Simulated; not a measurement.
Crystal: GdTlS2.

```
Tl Gd S
1.0
     2.03365    1.17413    7.48694
    -2.03365    1.17413    7.48694
     0.00000   -2.34826    7.48694
Tl Gd S
1 1 2
Direct
  0.50000 0.50000 0.50000
  0.00000 0.00000 0.00000
  0.73335 0.73335 0.73335
  0.26665 0.26665 0.26665
```

The cell comes from a database or a generator and needn't be the stable form of this composition.

| Item | Value |
| --- | --- |
| Program | unnamed code |
| Task | relaxation of cell and atoms |
| Functional | LDA |
| Potentials or basis | built-in PAW |
| Cutoff | 420 eV (not typed: the program's choice for these potentials) |
| k mesh | 8 × 8 × 8 |
| Occupations | fermi-dirac, width 0.05 eV |
| Spin | collinear spin, ferromagnetic start |
| Starting moments | [0.0, 7.0, 0.0, 0.0] μB |
| Hubbard terms | Gd f U = 8 eV |

At the start: volume 26.82 Å³/atom.

Task: Where does the relaxation end?

Result: It ends after 7 steps and the volume is 24.76 Å³/atom (-7.7 %); space group R-3m (No. 166, to 0.05 Å); moment 7.00 μB per cell.

The path:
```
step  energy change (eV)  largest force (eV/Å)  volume (Å³)
   1              0.0000                0.0608       107.26
   2             -0.0732                0.4787        97.28
   3             -0.1014                0.1379        98.74
   4             -0.1042                0.0053        99.18
   5             -0.1043                0.0000        99.02
   6             -0.1032                0.0000        99.02
   7             -0.1032                0.0000        99.02
```

Final structure:
```
Tl Gd S
1.0
     1.98302    1.14490    7.26914
    -1.98302    1.14490    7.26914
     0.00000   -2.28979    7.26914
Tl Gd S
1 1 2
Cartesian
  0.0000 0.0000 10.9037
  0.0000 0.0000 0.0000
  0.0000 0.0000 16.0370
  0.0000 0.0000 5.7704
```

Caveat: the magnetic or orbital state may not be the lowest; the plane-wave basis is chosen anew once the cell has moved, so the energies of steps on either side of that aren't comparable; a cell with one magnetic atom can't hold antiferromagnetic order, which such compounds often take; the PAW data sets come from PBE, with cores solved anew for the run's functional, which leaves a small shift of forces and pressure.

Timing: the LDA+U cell relaxation behind this (4 atoms in its input) took 1.8 min on 2 threads of Arm Neoverse V1, with a peak memory of 0.79 GiB. The command was `dft run input.yaml --threads 2 --pin off --max-ram 5632MiB --backend cpu --events-out ev --progress --plain --runs-dir out`. The host was shared, so the time is rough. The program was a development build.
